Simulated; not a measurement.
**HfS2 under changes of volume**

One of the cells (23.157 Å³/atom); the others are scaled copies at fixed shape and fractional positions:

```
Hf S
1.0
     3.63966    0.00000    0.00000
    -1.81983    3.15204    0.00000
     0.00000    0.00000    6.05556
Hf S
1 2
Direct
  0.00000 0.00000 0.00000
  0.33333 0.66667 0.23605
  0.66667 0.33333 0.76395
```

The cell is a database's computed one.

```yaml
Program: an electronic-structure code
Functional: RPBE
Potentials_or_basis: built-in PAW
Cutoff: "420 eV (not typed: the program's choice for these potentials)"
k_mesh: 8 × 8 × 5
Occupations: fermi-dirac, width 0.05 eV
Spin: no spin polarisation
```

```csv
volume (Å³/atom),energy over the lowest point (meV/atom),pressure (GPa),gap on the mesh (eV),largest force (eV/Å)
21.768,78.94,11.3,1.19,1.158
22.231,50.16,8.7,1.22,0.860
22.694,28.49,6.3,1.25,0.583
23.157,?,?,?,?
23.620,3.98,2.3,1.30,0.086
24.084,0.00,0.5,1.31,0.138
24.547,0.86,-1.1,1.33,0.346
```

Problem. What does the run at 23.157 Å³/atom give?

Solution. Energy over the lowest point 13.30 meV/atom; pressure 4.2 GPa; gap on the mesh 1.27 eV; largest force 0.325 eV/Å.

Worked out: A Birch-Murnaghan fit of order 3 (a polynomial in V^(-2/3)) to the other rows has its minimum at 24.23 Å³/atom with B0 = V·E''(V) = 85 GPa and B' = 4.0 at fixed shape and positions, which overstates the stiffness. It gives 13.30 meV/atom at 23.157 Å³/atom, against the run's 13.30, and -dE/dV = 4.2 GPa, against 4.2. A parabola through the other rows of the gap, of slope 1.15 eV per unit of ln V there, gives 1.27 eV, against the run's 1.27.

Energies are extrapolated to zero smearing.

Caveats: odd divisions of the mesh miss points on the zone boundary, where band edges often lie, so the gap on the mesh can be too wide; spin-orbit coupling is left out, which moves the levels of the heavy elements; this functional lacks dispersion, which binds the layers, so the pressure and a relaxed spacing across them are unreliable; the PAW data sets come from PBE, with cores solved anew for the run's functional, which leaves a small shift of forces and pressure; forces of over 1 eV/Å show positions far from the minimum, so gaps and moduli don't describe the material at rest (some runs).

A mesh can miss the band edges.

Run times: 7 timed runs behind this (RPBE single point; inputs of 3 atoms) took 1.6 to 2.2 s of wall time each (median 1.8 s), on 2 threads of Arm Neoverse V2. Launch command: `dft run input.yaml --threads 2 --pin off --max-ram 5120MiB --backend cpu --events-out ev --progress --plain --runs-dir out`. The hosts were shared with other jobs. The program was a development build.
